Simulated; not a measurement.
Simulated. Plane-wave DFT: an element X is put into a periodic supercell of the crystal below and the atoms relax. X is one of the candidates, and is told by the neutral defect's formation energy over the elements (uncorrected), its moments where the run had spin, and its relaxed neighbours, eight at most.

```
cell
1.0
     4.4554    0.0000    0.0000
    -2.2277    3.8585    0.0000
     0.0000    0.0000    7.2224
Cu Sb Yb
2 2 2
Direct
  0.6667 0.3333 0.4548
  0.3333 0.6667 0.9548
  0.3333 0.6667 0.5311
  0.6667 0.3333 0.0311
  0.0000 0.0000 0.2632
  0.0000 0.0000 0.7632
```

host atoms in supercell: 18
functional: PBEsol
wave cutoff: 420 eV
k mesh: 3, 3, 3
k shift: 0, 0, 0 mesh steps
gaussian smearing: 0.05 eV
start displacement: 0.03 angstrom
electrons started on: no chosen atoms
candidate elements: C, O, Na, Al, Ca, In
found formation energy: 1.162 eV
found largest move from host sites: 0.048 angstrom

```json
{"supercell vector": "A", "supercell times a (host cell vectors)": "0", "supercell times b (host cell vectors)": "0", "supercell times c (host cell vectors)": "-1"}
{"supercell vector": "B", "supercell times a (host cell vectors)": "1", "supercell times b (host cell vectors)": "2", "supercell times c (host cell vectors)": "0"}
{"supercell vector": "C", "supercell times a (host cell vectors)": "1", "supercell times b (host cell vectors)": "-1", "supercell times c (host cell vectors)": "0"}
```

```
change element  change kind  change place a (host cell vectors)  change place b (host cell vectors)  change place c (host cell vectors)
             X        on Yb                                   1                                   1                             -0.7368
```

| found neighbour element | found neighbour distance (angstrom) |
| --- | --- |
| Cu | 2.902 |
| Cu | 2.902 |
| Cu | 2.903 |
| Sb | 3.045 |
| Sb | 3.045 |
| Sb | 3.046 |
| Sb | 3.237 |
| Sb | 3.237 |

Question: Which element is X?

Answer: Na.

Caveats: 4f shell without a U, which puts 4f levels too near the Fermi level; one random start near the defect, so other minima are possible; the supercell is small.

Wall time of the runs: PBEsol single point (18 atoms), 16 s; PBEsol cell relaxation (6 atoms), 49 s; PBEsol relaxation (18 atoms), 2.3 min. They ran on 8 threads of Arm Neoverse V1. Launch command: `dft run input.yaml --threads 8 --pin off --max-ram 14336MiB --backend cpu --events-out ev --progress --plain --runs-dir out`. This isn't a like-for-like benchmark. The machines were shared, and the program was a development build.
